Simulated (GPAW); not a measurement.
Runs of GPAW 26.7.0 on Sn. It takes space group Fd-3m (No. 227, cubic). Conventional cell: a = 6.467 Å, b = 6.467 Å, c = 6.467 Å, α = 90.00°, β = 90.00°, γ = 90.00°. Sn (site symmetry -43m) has 4 Sn at 2.80 Å as nearest neighbours. This isn't the form of Sn at room conditions, which is tetragonal (white tin).

| task | level | potentials or basis | cell | optimizer | fmax | max steps | target pressure | convergence | gap on the mesh (eV) | pressure (GPa) |
| --- | --- | --- | --- | --- | --- | --- | --- | --- | --- | --- |
| relaxation of cell and atoms | PBEsol | PAW data sets generated in the run's folder for this functional, pw | relaxed to 2 GPa | BFGS | 0.02 eV/Å | 60 | 2 GPa | density=1e-05 forces=0.0001 | none | 2.0 |
| relaxation of cell and atoms | PBEsol | PAW data sets generated in the run's folder for this functional, pw | relaxed | BFGS | 0.02 eV/Å | 60 | - | density=1e-05 forces=0.0001 | none | 0.0 |
| relaxation of cell and atoms | PBEsol | PAW data sets generated in the run's folder for this functional, pw | relaxed to 20 GPa | BFGS | 0.02 eV/Å | 60 | 20 GPa | density=1e-05 forces=0.0001 | (a) | 20.0 |
| relaxation of cell and atoms | PBEsol | PAW data sets generated in the run's folder for this functional, pw | relaxed to 5 GPa | BFGS | 0.02 eV/Å | 60 | 5 GPa | density=1e-05 forces=0.0001 | none | 5.0 |
| relaxation of cell and atoms | PBEsol | PAW data sets generated in the run's folder for this functional, pw | relaxed to 30 GPa | BFGS | 0.02 eV/Å | 60 | 30 GPa | density=1e-05 forces=0.0001 | none | 30.0 |
| relaxation of cell and atoms | PBEsol | PAW data sets generated in the run's folder for this functional, pw | relaxed to 10 GPa | BFGS | 0.02 eV/Å | 60 | 10 GPa | density=1e-05 forces=0.0001 | 0.22 | 10.0 |

Alike in all rows: no spin polarisation; k mesh 7 × 7 × 7; cutoff (eV) 600; smearing fermi-dirac 0.05 eV.

Task: Fill in the values left out.

Result: (a) 0.14.

Caveats: the real-space grid changes only in steps as the cell moves; spin-orbit coupling is left out, which moves the levels of the heavy elements (some runs); an odd mesh through Γ misses points on the zone boundary, where band edges often lie (some runs).

A k mesh can miss the band edges, and the runs leave out spin-orbit coupling on Sn.

A gap of «none» marks a metal or a gap under the smearing width.

Timing: 6 timed runs behind this (PBEsol cell relaxation; inputs of 2 atoms) needed 49 to 72 s of wall time each (median 67 s), on one thread of Arm Neoverse V2. The hosts were shared with other jobs.
